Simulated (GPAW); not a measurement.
Here is a GPAW 26.7.0 calculation.

run.py

```python
from ase.calculators.mixing import SumCalculator
from ase.filters import FrechetCellFilter
from ase.io import read, write
from ase.optimize import BFGS
from ase.units import GPa
from dftd3.ase import DFTD3
from gpaw import GPAW, PW, setup_paths

setup_paths.insert(0, '.')

atoms = read('TiAs.xyz')

calc = GPAW(mode=PW(600),
            xc='BLYP',
            kpts={'size': (6, 6, 3), 'gamma': True},
            occupations={'name': 'fermi-dirac', 'width': 0.05},
            nbands=33,
            convergence={'density': 1e-05, 'energy': 1e-05},
            eigensolver='davidson',
            maxiter=150,
            txt='gpaw.txt')
atoms.calc = SumCalculator([calc, DFTD3(method='blyp', damping='d3zero')])
opt = BFGS(FrechetCellFilter(atoms, scalar_pressure=10 * GPa), trajectory='relax.traj', logfile='-')
done = opt.run(fmax=0.05, steps=40)
calc.write('gs.gpw')
write('result.traj', atoms)
print('Converged:', done)
print('Cell:', atoms.cell.cellpar().round(4))
print('Volume:', round(atoms.get_volume(), 4))
print(atoms.get_scaled_positions().round(5))
```

File TiAs.xyz:

```xyz
4
Lattice="3.6801875022 0.0000000000 0.0000000000 -1.8400937511 3.1871358676 0.0000000000 0.0000000000 0.0000000000 6.0236670400" Properties=species:S:1:pos:R:3 pbc="T T T"
As    -0.0000000002      2.1247572452      1.5059167600
As     1.8400937513      1.0623786224      4.5177502800
Ti     0.0000000000      0.0000000000      0.0000000000
Ti     0.0000000000      0.0000000000      3.0118335200
```

Potentials or basis: PAW data sets generated in the run's folder for this functional, pw.

Launch:

```sh
$ gpaw-setup -f BLYP As Ti
$ OMP_NUM_THREADS=1 python run.py
```

Task: Estimate the relaxed volume.

Result: 16.25 Å³/atom.

Task: Predict the space group after relaxing (to 0.05 Å).

Result: P6_3/mmc (No. 194).

Task: What does it give for the band gap on the k mesh?

Result: None (metal or under the smearing width).

Task: What does it give for the relaxed cell?

Result: a = 3.588 Å, b = 3.588 Å, c = 5.830 Å, α = 90.00°, β = 90.00°, γ = 120.00°.

Stress tensor (GPa, compression positive):
```
10.14  0.00  0.00
 0.00 10.14  0.00
 0.00  0.00  9.52
```

Caveat: the real-space grid changes only in steps as the cell moves; pairwise dispersion overbinds metals, which lowers pressure and volume.

Time and hardware: the BLYP+D3 cell relaxation behind this (4 atoms in its input) took 58 s on one thread of AMD EPYC 9B14 (Zen 4). The host was shared with other jobs.
